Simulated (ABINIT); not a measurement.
SiC (Moissanite 3C):

```
CELL_PARAMETERS angstrom
0.00000 2.17900 2.17900
2.17900 0.00000 2.17900
2.17900 2.17900 0.00000
ATOMIC_POSITIONS crystal
Si 0.00000 0.00000 0.00000
C 0.75000 0.75000 0.75000
```

Base run:

```yaml
Program: ABINIT 10.8.3 (patched build)
Functional: rSCAN
Potentials_or_basis: JTH PAW PBE v2.0
Cutoff: 653 eV
k_mesh: 10 × 10 × 10
Occupations: fermi-dirac, width 0.05 eV
Spin: no spin polarisation
```

Its results: band gap on the k mesh 1.70 eV, indirect (least direct gap 5.04 eV); pressure -0.1 GPa.

**Question.** The run is repeated on the same cell with these changes: potentials or basis from JTH PAW PBE v2.0 to SG15 NC PBE v1.2; cutoff from 653 eV to 1333 eV. What comes out?

**Answer.** Band gap on the k mesh 1.74 eV, indirect (least direct gap 5.08 eV); pressure 0.9 GPa.

Caveats: the PAW data sets were made with another functional, which shifts forces and pressure a little (some runs); the potentials were made for another functional, which shifts forces and pressure (some runs).

Of two timed runs behind this (rSCAN band structure; inputs of 2 atoms), the shorter needed 3 min of wall time and the longer 3.5 min, on one thread of Arm Neoverse V2. Launch command: `abinit run.abi > log 2>&1`. The hosts were shared with other jobs.
